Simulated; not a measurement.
TiOs:

```
CELL_PARAMETERS angstrom
3.08000 0.00000 0.00000
0.00000 3.08000 0.00000
0.00000 0.00000 3.08000
ATOMIC_POSITIONS crystal
Os 0.00000 0.00000 0.00000
Ti 0.50000 0.50000 0.50000
```

* Program: an electronic-structure code
* Task: single point
* Functional: PBE
* Potentials or basis: all-electron LAPW, scalar-relativistic
* Cutoff: 275 eV (chosen from the basis error)
* Basis error allowed: 0.001 eV/atom
* k mesh: 9 × 9 × 9
* Occupations: fermi-dirac, width 0.05 eV
* Spin: no spin polarisation

On this cell: pressure 3.7 GPa; largest force zero by symmetry; band gap on the k mesh none (metal or under the smearing width).

The same run follows on a disturbed copy (atoms moved at random, drawn with an rms of 0.05 Å):

```xyz
2
Lattice="3.0800 0.0000 0.0000 0.0000 3.0800 0.0000 0.0000 0.0000 3.0800" Properties=species:S:1:pos:R:3 pbc="T T T"
Os    0.0424    0.0309    0.0104
Ti    1.4700    1.5813    1.5009
```

Task: What does the disturbed cell give?

Result: The energy (extrapolated to zero smearing) moves by +27.7 meV/atom; pressure 5.1 GPa; largest force 0.905 eV/Å; band gap on the k mesh none (metal or under the smearing width).

Forces in eV/Å, atoms in the order of the input:
```
Os  -0.823  0.078 -0.368
Ti   0.823 -0.078  0.368
```

Stress tensor (GPa, compression positive):
```
 4.63 -0.10  0.49
-0.10  5.34 -0.05
 0.49 -0.05  5.19
```

The runs don't all hold the same shells in valence.

Of two timed runs behind this (PBE single point; inputs of 2 atoms), the shorter took 11 s of wall time and the longer 3.2 min, on one thread of Arm Neoverse V2. Launch command: `dft run input.yaml --threads 1 --pin off --max-ram 3072MiB --backend cpu --events-out ev --progress --plain --runs-dir out`. The hosts were shared, so the times are rough. The program was a development build.
